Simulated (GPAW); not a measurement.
# Mg3Si (Pmm2) in GPAW: band structure with PBEsol

Aim: the band structure of Mg3Si with PBEsol.

All numbers are computed with GPAW 26.7.0; they aren't measurements. Logs are shortened: lines on timing, memory, paths and dates and some standing lists are left out, and cuts for length are marked. The log counts tension as positive stress, the text compression.

### Step 1. The structure

Symmetry: Pmm2, No. 25, orthorhombic system. Conventional cell: a = 3.127 Å, b = 4.935 Å, c = 5.196 Å, α = 90.00°, β = 90.00°, γ = 90.00°. Si (site symmetry mm2) has 10 Mg at 2.98 to 3.05 Å and 2 Si at 3.13 Å as nearest neighbours. Around Mg (site symmetry mm2) lie 10 Mg at 2.97 to 3.13 Å and 2 Si at 2.98 Å. Around Mg (site symmetry mm2) lie 8 Mg at 2.97 to 3.13 Å and 4 Si at 3.04 Å. Around Mg (site symmetry mm2) lie 4 Si at 3.02 to 3.05 Å and 8 Mg at 3.04 to 3.13 Å.

The cell comes from a database or a generator and needn't be the stable form of this composition.

### Step 2. Band structure, PBEsol

run.py reads:

```python
from ase import Atoms
from ase.dft.bandgap import bandgap
from ase.io import write
from ase.units import GPa
from gpaw import GPAW, PW, setup_paths

setup_paths.insert(0, '.')

atoms = Atoms(['Si', 'Mg', 'Mg', 'Mg'],
              cell=[[3.127251, 0.0, 0.0],
                    [0.0, 4.935192, 0.0],
                    [0.0, 0.0, 5.196337]],
              scaled_positions=[[0.5, 0.0, 0.164367],
                                [0.5, 0.5, 0.841382],
                                [0.0, 0.5, 0.326476],
                                [0.0, 0.0, 0.667775]],
              pbc=True)

calc = GPAW(mode=PW(800),
            xc='PBEsol',
            kpts={'size': (6, 4, 4), 'gamma': True},
            occupations={'name': 'fermi-dirac', 'width': 0.05},
            nbands=30,
            convergence={'density': 1e-05, 'energy': 1e-05},
            maxiter=150,
            txt='gpaw.txt')
atoms.calc = calc
energy = atoms.get_potential_energy()
forces = atoms.get_forces()
stress = atoms.get_stress()
calc.write('gs.gpw')
write('result.traj', atoms)
print(f'Energy: {energy:.6f} eV')
print('Forces (eV/A):')
print(forces.round(4))
print('Stress (GPa):', (stress / GPa).round(3))
print('Fermi level:', round(calc.get_fermi_level(), 4), 'eV')
print(f'Gap: {bandgap(calc)[0]:.4f} eV, direct: {bandgap(calc, direct=True)[0]:.4f} eV')

path = atoms.cell.bandpath('GXSYGZURTZ,YT,UX,SR', npoints=100, eps=1e-4)
bs_calc = calc.fixed_density(kpts=path, symmetry='off', nbands=48,
                             convergence={'bands': 'CBM+6.0', 'eigenstates': 1e-6}, txt='bands.txt')
bs = bs_calc.band_structure()
bs.write('bs.json')
print(f'Gap on the path: {bandgap(bs_calc)[0]:.4f} eV')
```

Potentials or basis: PAW data sets generated in the run's folder for this functional, pw.

Started as:

```bash
gpaw-setup -f PBEsol Mg Si
OMP_NUM_THREADS=1 python run.py
```

gpaw.txt:

```text
__  _  _
 | _ |_)|_||  |
 |__||  | ||/\| - 26.7.0

Input parameters:
  mode=PW(ecut=800.0),
  convergence={'density': 1e-05, 'energy': 1e-05},
  kpts=MonkhorstPack(size=(6, 4, 4), gamma=True),
  maxiter=150,
  nbands=30,
  occupations=Occupations(name='fermi-dirac', width=0.05),
  xc=XC(name='PBEsol')

Diagonalizing LCAO Hamiltonian
Converting LCAO to pw mode
    .-------.
   /|       |
  / |  Mg   |
 *  |       |
 |  |       |
 Mg |       |
 | Mg-------.
 | /       /
 |/  Si   /
 *-------*

Atoms  # Å, Bohr magnetons
|   | symbol |        x |        y |        z |    initial magnetic moments |
|---|--------|----------|----------|----------|-----------------------------|
| 0 |     Si | 1.563625 | 0.000000 | 0.854106 | ( 0.0000,  0.0000,  0.0000) |
| 1 |     Mg | 1.563625 | 2.467596 | 4.372104 | ( 0.0000,  0.0000,  0.0000) |
| 2 |     Mg | 0.000000 | 2.467596 | 1.696479 | ( 0.0000,  0.0000,  0.0000) |
| 3 |     Mg | 0.000000 | 0.000000 | 3.469984 | ( 0.0000,  0.0000,  0.0000) |

Unit cell  # Å
| periodic |        x |        y |        z |  lengths |    angles |
|----------|----------|----------|----------|----------|-----------|
|      yes | 3.127251 | 0.000000 | 0.000000 | 3.127251 | 90.000000 |
|      yes | 0.000000 | 4.935192 | 0.000000 | 4.935192 | 90.000000 |
|      yes | 0.000000 | 0.000000 | 5.196337 | 5.196337 | 90.000000 |

Number of symmetries: 4
Symmetry operations  # r_c * U_cc + t_c -> r_c
|   | kind |            matrix            |
|---|------|------------------------------|
| 0 |  E   |  1, 0, 0,  0, 1, 0,  0, 0, 1 |
| 1 |  σ   |  1, 0, 0,  0,-1, 0,  0, 0, 1 |
| 2 |  σ   | -1, 0, 0,  0, 1, 0,  0, 0, 1 |
| 3 |  C2  | -1, 0, 0,  0,-1, 0,  0, 0, 1 |

BZ-sampling:
  Number of BZ points: 96
  Number of IBZ points: 36

  Monkhorst-Pack size: [6, 4, 4]
  Monkhorst-Pack shift: [0.08333333333333333, 0.125, 0.125]

K-points  # in reciprocal-cell coordinates
|     |                                coordinates |     weight |
|-----|--------------------------------------------|------------|
|   0 | (  0.00000000,   0.00000000,   0.00000000) | 0.01041667 |
|   1 | (  0.00000000,   0.00000000,   0.25000000) | 0.02083333 |
|   2 | (  0.00000000,   0.00000000,   0.50000000) | 0.01041667 |
|   3 | (  0.00000000,   0.25000000,   0.00000000) | 0.02083333 |
|   4 | (  0.00000000,   0.25000000,   0.25000000) | 0.04166667 |
|   5 | (  0.00000000,   0.25000000,   0.50000000) | 0.02083333 |
|   6 | (  0.00000000,   0.50000000,   0.00000000) | 0.01041667 |
|   7 | (  0.00000000,   0.50000000,   0.25000000) | 0.02083333 |
|   8 | (  0.00000000,   0.50000000,   0.50000000) | 0.01041667 |
|   9 | (  0.16666667,   0.00000000,   0.00000000) | 0.02083333 |
| ... |                                            |            |
|  35 | (  0.50000000,   0.50000000,   0.50000000) | 0.01041667 |

Plane wave coefficients: 4154
Cutoff: 800.0 eV

Spin-components: 1 (collinear spins)
Bands:           30
Projectors:      20
Spin-degeneracy: 2
Datatype:        complex128

Parallelization:
  kpt:    1
  domain: 1
  band:   1

Density:
  Valence electrons: 34.0
  Components: 1
  Grid points: [21 35 35]
  Charge: 0.0  # |e|

Potential:
  Grid points: [21 35 35]

species:
  Si:
    name:    Silicon
    Z:       14.0
    valence: 4
    core:    10
    charge:  0.0  # [|e|]
    compensation charges:
      type: gauss
      rc: 0.33  # [Å]
      lmax: 2
    cutoffs:
      filter: 1.86  # [Å]
      core: 2.06  # [Å]
    projectors
    | kind |    occ | energy [eV] | rcut [Å] |
    |------|--------|-------------|----------|
    |   3s |  2.000 |     -10.768 |    1.058 |
    |   3p |  2.000 |      -4.057 |    1.058 |
    |    s |        |      16.444 |    1.058 |
    |    p |        |      23.155 |    1.058 |
    |    d |        |       0.000 |    1.058 |

    Using partial waves for Si as LCAO basis

  Mg:
    name:    Magnesium
    Z:       12.0
    valence: 10
    core:    2
    charge:  0.0  # [|e|]
    compensation charges:
      type: gauss
      rc: 0.33  # [Å]
      lmax: 2
    cutoffs:
      filter: 1.86  # [Å]
      core: 0.54  # [Å]
    projectors
    | kind |    occ | energy [eV] | rcut [Å] |
    |------|--------|-------------|----------|
    |   2s |  2.000 |     -79.588 |    1.090 |
    |   3s |  2.000 |      -4.679 |    1.090 |
    |   2p |  6.000 |     -46.550 |    1.085 |
    |   3p |  0.000 |      -1.306 |    1.085 |
    |    d |        |       0.000 |    1.037 |

    Using partial waves for Mg as LCAO basis

Reference energy: -24184.752705  # eV

eigensolver:
  PPCG
  Converge bands: occupied
  niter=2

density mixing:
  MSR1-Mixer
  Pratt-step length: 0.05
  Maximum mixing coefficient: 0.75
  Old densities: 10
  SVD Regularization: 0.005
  Good broyden scale: 1.0
  Trust region scale: 1.0
  Backstep threshold: 4.0
  History deletion threshold: 6.0
  Fourier metric: weight=20.0, sigma=0.015

occupation numbers:
  Fermi-Dirac:
    width: 0.0500  # eV

poisson solver:
  ecut: 6400.0  # eV

xc functional:
  name: PBEsol with 2 nearest neighbor stencil

convergence criteria:
- Maximum integral of absolute [dens]ity change: 1e-05 electrons / valence electron
- Maximum [total energy] change in last 3 cyles: 1e-05 eV / valence electron
- Maximum integral of absolute [eigenst]ate change: 4e-08 eV^2 / valence electron
maximum number of iterations: 150

SCF iterations
|iter     | |      energy | eigst |  dens |
|---------|-|-------------|-------|-------|
|iter:   1| |  -11.147653 | +0.24 |       |
|iter:   2| |  -11.122835 | -2.51 | -1.45 |
|iter:   3| |  -11.020432 | -2.29 | -1.48 |
|iter:   4| |  -11.018997 | -3.20 | -2.07 |
|iter:   5| |  -11.019015 | -4.83 | -2.82 |
|iter:   6| |  -11.019013c| -6.08 | -3.43 |
|iter:   7| |  -11.019015c| -6.94 | -3.88 |
|iter:   8| |  -11.019015c| -7.67c| -4.45 |
|iter:   9| |  -11.019015c| -7.65c| -4.99 |
|iter:  10| |  -11.019015c| -8.61c| -5.74c|

Converged in 10 steps
Energy contributions relative to reference atoms: (reference = -24184.752705)

Energy contributions:
  Kinetic:          -1.291867
  Coulomb:           5.744794
  Zero:             -0.132642
  External:          0.000000
  Xc:              -15.333879
  Entropy:          -0.010842
  Spinorbit:         0.000000
  ----------------------------
  Free energy:     -11.024436
  Extrapolated:    -11.019015

dipole moment: (-9.005384, -17.919394, -0.564854)  # |e|*Ang

Fermi level: 4.915
Eigenvalues  # (at kpt = [0.000, 0.000, 0.000])
| band index |      eig [eV] | occ [0-2] |
|------------|---------------|-----------|
|          0 |       -71.104 |     2.000 |
|        ... |               |           |
|          9 |       -37.872 |     2.000 |
|         10 |       -37.871 |     2.000 |
|         11 |       -37.855 |     2.000 |
|         12 |        -4.751 |     2.000 |
|         13 |         0.742 |     2.000 |
|         14 |         1.359 |     2.000 |
[... 8 lines left out ...]
|         23 |        14.110 |     0.000 |
|         24 |        15.063 |     0.000 |
|        ... |               |           |
|         29 |        16.725 |     0.000 |

No gap
No difference between direct/indirect transitions

Forces  # eV/Ang
|       x |       y |        z |
|---------|---------|----------|
| 0.00000 | 0.00000 |  0.00600 |  # Si   0
| 0.00000 | 0.00000 | -0.04659 |  # Mg   1
| 0.00000 | 0.00000 |  0.02014 |  # Mg   2
| 0.00000 | 0.00000 |  0.02042 |  # Mg   3

Stress tensor  # eV/Ang^3
|        x |        y |         z |
|----------|----------|-----------|
| 0.026089 | 0.000000 |  0.000000 |
| 0.000000 | 0.006055 |  0.000000 |
| 0.000000 | 0.000000 | -0.008486 |

# Writing to gs.gpw (mode='')
```

stdout:

```text
Energy: -11.019015 eV
Forces (eV/A):
[[ 0.      0.      0.006 ]
 [ 0.      0.     -0.0466]
 [ 0.      0.      0.0201]
 [ 0.      0.      0.0204]]
Stress (GPa): [ 4.18  0.97 -1.36  0.    0.    0.  ]
Fermi level: 4.9154 eV
Gap: 0.0000 eV, direct: 0.0000 eV
Gap on the path: 0.0000 eV
```

Wall time 4.4 min (1 thread of Arm Neoverse V1, shared host); peak memory 0.72 GiB.

Results:

- Free energy: -11.0244 eV
- Pressure: -1.3 GPa
- Largest force: 0.047 eV/Å
- Band gap along the path: none (metal or under the smearing width)

Forces in eV/Å, atoms in the order of the input:
```
Si   0.000  0.000  0.006
Mg   0.000  0.000 -0.047
Mg   0.000  0.000  0.020
Mg   0.000  0.000  0.020
```

Stress tensor (GPa, compression positive):
```
-4.18  0.00  0.00
 0.00 -0.97  0.00
 0.00  0.00  1.36
```

Levels at the corners of the path, in eV from the Fermi level:
```
point  band 13  band 14  band 15  band 16  band 17  band 18  band 19  band 20  band 21  band 22
    Γ    -9.67    -4.17    -3.56    -3.25    -1.88     1.78     2.51     2.83     3.22     3.72
    X    -6.87    -4.92    -0.93    -0.71    -0.50    -0.47     0.96     1.00     1.31     2.96
    S    -6.43    -4.17    -3.29    -2.48    -0.54     0.88     1.61     1.96     2.17     2.18
    Y    -9.07    -6.54    -2.96    -2.17    -1.74    -0.47     3.70     3.97     4.58     6.80
    Γ    -9.67    -4.17    -3.56    -3.25    -1.88     1.78     2.51     2.83     3.22     3.72
    Z    -9.19    -6.59    -2.71    -1.89    -0.90    -0.75     3.18     3.50     3.89     6.73
    U    -6.54    -4.30    -3.28    -2.54    -0.37     1.19     2.16     2.40     2.66     2.73
    R    -6.16    -3.76    -2.69    -2.52    -1.48    -0.79    -0.77    -0.74     5.17     6.38
    T    -8.71    -5.57    -5.41    -4.71     2.80     3.65     4.10     4.23     5.32     5.35
    Z    -9.19    -6.59    -2.71    -1.89    -0.90    -0.75     3.18     3.50     3.89     6.73
    Y    -9.07    -6.54    -2.96    -2.17    -1.74    -0.47     3.70     3.97     4.58     6.80
    T    -8.71    -5.57    -5.41    -4.71     2.80     3.65     4.10     4.23     5.32     5.35
    U    -6.54    -4.30    -3.28    -2.54    -0.37     1.19     2.16     2.40     2.66     2.73
    X    -6.87    -4.92    -0.93    -0.71    -0.50    -0.47     0.96     1.00     1.31     2.96
    S    -6.43    -4.17    -3.29    -2.48    -0.54     0.88     1.61     1.96     2.17     2.18
    R    -6.16    -3.76    -2.69    -2.52    -1.48    -0.79    -0.77    -0.74     5.17     6.38
```
